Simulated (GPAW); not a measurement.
# ZrO2 (Fm-3m) in GPAW: settings compared, part 2 of 2

GPAW 26.7.0. The steps go on from the part before.

## 3. Equation of state, AM05

run.py

```python
import spglib
from ase import Atoms
from ase.eos import EquationOfState
from ase.io import Trajectory, read
from ase.units import GPa
from gpaw import GPAW, PW, setup_paths

setup_paths.insert(0, '.')

atoms = read('ZrO2.cif')
cell, positions, numbers = spglib.find_primitive(
    (atoms.cell[:], atoms.get_scaled_positions(), atoms.numbers), symprec=1e-4)
atoms = Atoms(numbers, cell=cell, scaled_positions=positions, pbc=True)

traj = Trajectory('eos.traj', 'w')
volumes, energies = [], []
for x in [0.94, 0.96, 0.98, 1.0, 1.02, 1.04, 1.06]:
    a = atoms.copy()
    a.set_cell(atoms.cell * x**(1 / 3), scale_atoms=True)
    calc = GPAW(mode=PW(800),
                xc='AM05',
                kpts={'size': (7, 7, 7), 'gamma': True},
                occupations={'name': 'fermi-dirac', 'width': 0.05},
                nbands=24,
                convergence={'density': 1e-05, 'energy': 1e-05},
                maxiter=150,
                txt=f'eos-{x:.2f}.txt')
    a.calc = calc
    energies.append(a.get_potential_energy(force_consistent=True))
    volumes.append(a.get_volume())
    p = -a.get_stress()[:3].mean() / GPa
    calc.write(f'eos-{x:.2f}.gpw')
    traj.write(a)
    print(f'{x:.2f} {volumes[-1]:10.4f} A^3 {energies[-1]:14.6f} eV {p:9.3f} GPa', flush=True)

v0, e0, B = EquationOfState(volumes, energies, eos='birchmurnaghan').fit()
print(f'V0 = {v0:.4f} A^3, E0 = {e0:.6f} eV, B0 = {B / GPa:.2f} GPa')
```

ZrO2.cif

```cif
data_ZrO2
_cell_length_a 5.09014541
_cell_length_b 5.09014541
_cell_length_c 5.09014541
_cell_angle_alpha 90.00000000
_cell_angle_beta 90.00000000
_cell_angle_gamma 90.00000000
_space_group_name_H-M_alt 'Fm-3m'
_space_group_name_Hall '-F 4 2 3'
_space_group_IT_number 225
loop_
_space_group_symop_operation_xyz
'x,y,z'
'-x,-y,-z'
'-y,x,z'
'y,-x,-z'
'-x,-y,z'
'x,y,-z'
'y,-x,z'
'-y,x,-z'
'x,-y,-z'
'-x,y,z'
'-y,-x,-z'
'y,x,z'
'-x,y,-z'
'x,-y,z'
'y,x,-z'
'-y,-x,z'
'z,x,y'
'-z,-x,-y'
'z,-y,x'
'-z,y,-x'
'z,-x,-y'
'-z,x,y'
'z,y,-x'
'-z,-y,x'
'-z,x,-y'
'z,-x,y'
'-z,-y,-x'
'z,y,x'
'-z,-x,y'
'z,x,-y'
'-z,y,x'
'z,-y,-x'
'y,z,x'
'-y,-z,-x'
'x,z,-y'
'-x,-z,y'
'-y,z,-x'
'y,-z,x'
'-x,z,y'
'x,-z,-y'
'-y,-z,x'
'y,z,-x'
'-x,-z,-y'
'x,z,y'
'y,-z,-x'
'-y,z,x'
'x,-z,y'
'-x,z,-y'
'x,y+1/2,z+1/2'
'-x,-y+1/2,-z+1/2'
'-y,x+1/2,z+1/2'
[... 62 lines left out ...]
'-z+1/2,-x,-y+1/2'
'z+1/2,-y,x+1/2'
'-z+1/2,y,-x+1/2'
'z+1/2,-x,-y+1/2'
'-z+1/2,x,y+1/2'
'z+1/2,y,-x+1/2'
'-z+1/2,-y,x+1/2'
'-z+1/2,x,-y+1/2'
'z+1/2,-x,y+1/2'
'-z+1/2,-y,-x+1/2'
'z+1/2,y,x+1/2'
'-z+1/2,-x,y+1/2'
'z+1/2,x,-y+1/2'
'-z+1/2,y,x+1/2'
'z+1/2,-y,-x+1/2'
'y+1/2,z,x+1/2'
'-y+1/2,-z,-x+1/2'
'x+1/2,z,-y+1/2'
'-x+1/2,-z,y+1/2'
'-y+1/2,z,-x+1/2'
'y+1/2,-z,x+1/2'
'-x+1/2,z,y+1/2'
'x+1/2,-z,-y+1/2'
'-y+1/2,-z,x+1/2'
'y+1/2,z,-x+1/2'
'-x+1/2,-z,-y+1/2'
'x+1/2,z,y+1/2'
'y+1/2,-z,-x+1/2'
'-y+1/2,z,x+1/2'
'x+1/2,-z,y+1/2'
'-x+1/2,z,-y+1/2'
'x+1/2,y+1/2,z'
'-x+1/2,-y+1/2,-z'
'-y+1/2,x+1/2,z'
'y+1/2,-x+1/2,-z'
'-x+1/2,-y+1/2,z'
'x+1/2,y+1/2,-z'
'y+1/2,-x+1/2,z'
'-y+1/2,x+1/2,-z'
'x+1/2,-y+1/2,-z'
'-x+1/2,y+1/2,z'
'-y+1/2,-x+1/2,-z'
'y+1/2,x+1/2,z'
'-x+1/2,y+1/2,-z'
'x+1/2,-y+1/2,z'
'y+1/2,x+1/2,-z'
'-y+1/2,-x+1/2,z'
'z+1/2,x+1/2,y'
'-z+1/2,-x+1/2,-y'
'z+1/2,-y+1/2,x'
'-z+1/2,y+1/2,-x'
'z+1/2,-x+1/2,-y'
'-z+1/2,x+1/2,y'
'z+1/2,y+1/2,-x'
'-z+1/2,-y+1/2,x'
'-z+1/2,x+1/2,-y'
'z+1/2,-x+1/2,y'
'-z+1/2,-y+1/2,-x'
'z+1/2,y+1/2,x'
'-z+1/2,-x+1/2,y'
'z+1/2,x+1/2,-y'
'-z+1/2,y+1/2,x'
'z+1/2,-y+1/2,-x'
'y+1/2,z+1/2,x'
'-y+1/2,-z+1/2,-x'
'x+1/2,z+1/2,-y'
'-x+1/2,-z+1/2,y'
'-y+1/2,z+1/2,-x'
'y+1/2,-z+1/2,x'
'-x+1/2,z+1/2,y'
'x+1/2,-z+1/2,-y'
'-y+1/2,-z+1/2,x'
'y+1/2,z+1/2,-x'
'-x+1/2,-z+1/2,-y'
'x+1/2,z+1/2,y'
'y+1/2,-z+1/2,-x'
'-y+1/2,z+1/2,x'
'x+1/2,-z+1/2,y'
'-x+1/2,z+1/2,-y'
loop_
_atom_site_label
_atom_site_type_symbol
_atom_site_symmetry_multiplicity
_atom_site_Wyckoff_symbol
_atom_site_fract_x
_atom_site_fract_y
_atom_site_fract_z
_atom_site_occupancy
Zr1 Zr 4 a 0.0000000000 0.0000000000 0.0000000000 1
O1 O 8 c 0.2500000000 0.2500000000 0.7500000000 1
```

Potentials or basis: PAW data sets generated in the run's folder for this functional, pw.

Started as:

```
$ gpaw-setup -f AM05 O Zr
$ OMP_NUM_THREADS=1 python run.py
```

Output:

```text
__  _  _
 | _ |_)|_||  |
 |__||  | ||/\| - 26.7.0

Input parameters:
  mode=PW(ecut=800.0),
  convergence={'density': 1e-05, 'energy': 1e-05},
  kpts=MonkhorstPack(size=(7, 7, 7), gamma=True),
  maxiter=150,
  nbands=24,
  occupations=Occupations(name='fermi-dirac', width=0.05),
  xc=XC(name='AM05')

Diagonalizing LCAO Hamiltonian
Converting LCAO to pw mode

                   O

           O

       Zr

Atoms  # Å, Bohr magnetons
|   | symbol |        x |        y |        z |    initial magnetic moments |
|---|--------|----------|----------|----------|-----------------------------|
| 0 |     Zr | 0.000000 | 0.000000 | 0.000000 | ( 0.0000,  0.0000,  0.0000) |
| 1 |      O | 3.739677 | 3.739677 | 3.739677 | ( 0.0000,  0.0000,  0.0000) |
| 2 |      O | 1.246559 | 1.246559 | 1.246559 | ( 0.0000,  0.0000,  0.0000) |

Unit cell  # Å
| periodic |        x |        y |        z |  lengths |    angles |
|----------|----------|----------|----------|----------|-----------|
|      yes | 0.000000 | 2.493118 | 2.493118 | 3.525801 | 60.000000 |
|      yes | 2.493118 | 0.000000 | 2.493118 | 3.525801 | 60.000000 |
|      yes | 2.493118 | 2.493118 | 0.000000 | 3.525801 | 60.000000 |

Number of symmetries: 48
Symmetry operations  # r_c * U_cc + t_c -> r_c
|    | kind |            matrix            |
|----|------|------------------------------|
|  0 |  σ   |  1, 0, 0,  1, 0,-1,  1,-1, 0 |
|  1 |  C2  |  1, 0, 0,  1,-1, 0,  1, 0,-1 |
|  2 |  E   |  1, 0, 0,  0, 1, 0,  0, 0, 1 |
|  3 |  σ   |  1, 0, 0,  0, 0, 1,  0, 1, 0 |
|  4 |  C4  |  1, 0,-1,  1, 0, 0,  1,-1, 0 |
[... 171 lines left out ...]
- Maximum [total energy] change in last 3 cyles: 1e-05 eV / valence electron
- Maximum integral of absolute [eigenst]ate change: 4e-08 eV^2 / valence electron
maximum number of iterations: 150

SCF iterations
|iter     | |      energy | eigst |  dens |
|---------|-|-------------|-------|-------|
|iter:   1| |  -32.472675 | +0.11 |       |
|iter:   2| |  -31.397138 | -1.66 | -0.82 |
|iter:   3| |  -28.619998 | -0.82 | -0.88 |
|iter:   4| |  -28.608543 | -2.67 | -1.48 |
|iter:   5| |  -28.614240 | -3.08 | -1.74 |
|iter:   6| |  -28.613988 | -4.47 | -2.83 |
|iter:   7| |  -28.614015 | -6.04 | -3.39 |
|iter:   8| |  -28.614022c| -6.75 | -3.78 |
|iter:   9| |  -28.614022c| -8.28c| -4.72 |
|iter:  10| |  -28.614022c| -7.97c| -5.24c|

Converged in 10 steps
Energy contributions relative to reference atoms: (reference = -101851.577581)

Energy contributions:
  Kinetic:          32.376569
  Coulomb:         -34.609350
  Zero:              0.596912
  External:          0.000000
  Xc:              -26.978154
  Entropy:          -0.000000
  Spinorbit:         0.000000
  ----------------------------
  Free energy:     -28.614022
  Extrapolated:    -28.614022

dipole moment: (-18.242456, -18.242456, -18.242456)  # |e|*Ang

Fermi level: 9.737
Eigenvalues  # (at kpt = [0.000, 0.000, 0.000])
| band index |      eig [eV] | occ [0-2] |
|------------|---------------|-----------|
|          0 |       -38.851 |     2.000 |
|        ... |               |           |
|          4 |        -9.527 |     2.000 |
|          5 |        -6.672 |     2.000 |
|          6 |         3.201 |     2.000 |
|          7 |         3.201 |     2.000 |
|          8 |         3.201 |     2.000 |
|          9 |         8.277 |     2.000 |
[... 8 lines left out ...]
|         18 |        23.598 |     0.000 |
|         19 |        23.598 |     0.000 |
|        ... |               |           |
|         23 |        33.415 |     0.000 |

Gap: 3.533 eV
Transition (v -> c):
  (s=0, k=15, n=11, [0.43, 0.43, -0.14]) -> (s=0, k=0, n=12, [0.00, 0.00, 0.00])
Direct/indirect transitions are different
Direct gap: 3.999 eV
Transition at: (s=0, k=0, n=11, [0.00, 0.00, 0.00])

Stress tensor  # eV/Ang^3
|         x |         y |         z |
|-----------|-----------|-----------|
| -0.067432 | -0.000000 | -0.000000 |
| -0.000000 | -0.067432 |  0.000000 |
| -0.000000 |  0.000000 | -0.067432 |

# Writing to eos-0.94.gpw (mode='')
```

stdout:

```text
0.94    30.9926 A^3     -28.614022 eV    10.804 GPa
0.96    31.6520 A^3     -28.646689 eV     4.814 GPa
0.98    32.3115 A^3     -28.655977 eV    -0.571 GPa
1.00    32.9709 A^3     -28.644120 eV    -5.417 GPa
1.02    33.6303 A^3     -28.613289 eV    -9.773 GPa
1.04    34.2897 A^3     -28.565477 eV   -13.688 GPa
1.06    34.9491 A^3     -28.502542 eV   -17.199 GPa
V0 = 32.2581 A^3, E0 = -28.656027 eV, B0 = 252.64 GPa
```

eos-0.98.txt:

```text
SCF iterations
|iter     | |      energy | eigst |  dens |
|---------|-|-------------|-------|-------|
|iter:   1| |  -32.512984 | +0.10 |       |
|iter:   2| |  -31.422314 | -1.67 | -0.82 |
|iter:   3| |  -28.663561 | -0.85 | -0.88 |
|iter:   4| |  -28.650194 | -2.63 | -1.47 |
|iter:   5| |  -28.656399 | -3.02 | -1.72 |
|iter:   6| |  -28.655935 | -4.33 | -2.76 |
[... 49 lines left out ...]
  (s=0, k=15, n=11, [0.43, 0.43, -0.14]) -> (s=0, k=0, n=12, [0.00, 0.00, 0.00])
Direct/indirect transitions are different
Direct gap: 3.879 eV
Transition at: (s=0, k=0, n=11, [0.00, 0.00, 0.00])

Stress tensor  # eV/Ang^3
|        x |         y |         z |
|----------|-----------|-----------|
| 0.003566 |  0.000000 |  0.000000 |
| 0.000000 |  0.003566 | -0.000000 |
| 0.000000 | -0.000000 |  0.003566 |

# Writing to eos-0.98.gpw (mode='')
```

What came out:

| Quantity | Value |
| --- | --- |
| Equilibrium volume | 10.75 Å³/atom |
| Bulk modulus | 253 GPa |
| Pressure derivative of the bulk modulus | 4.3 |

Energy against volume, from the lowest point:
```csv
volume (Å³/atom),energy (meV/atom)
10.331,13.98
10.551,3.10
10.770,0.00
10.990,3.95
11.210,14.23
11.430,30.17
11.650,51.14
```
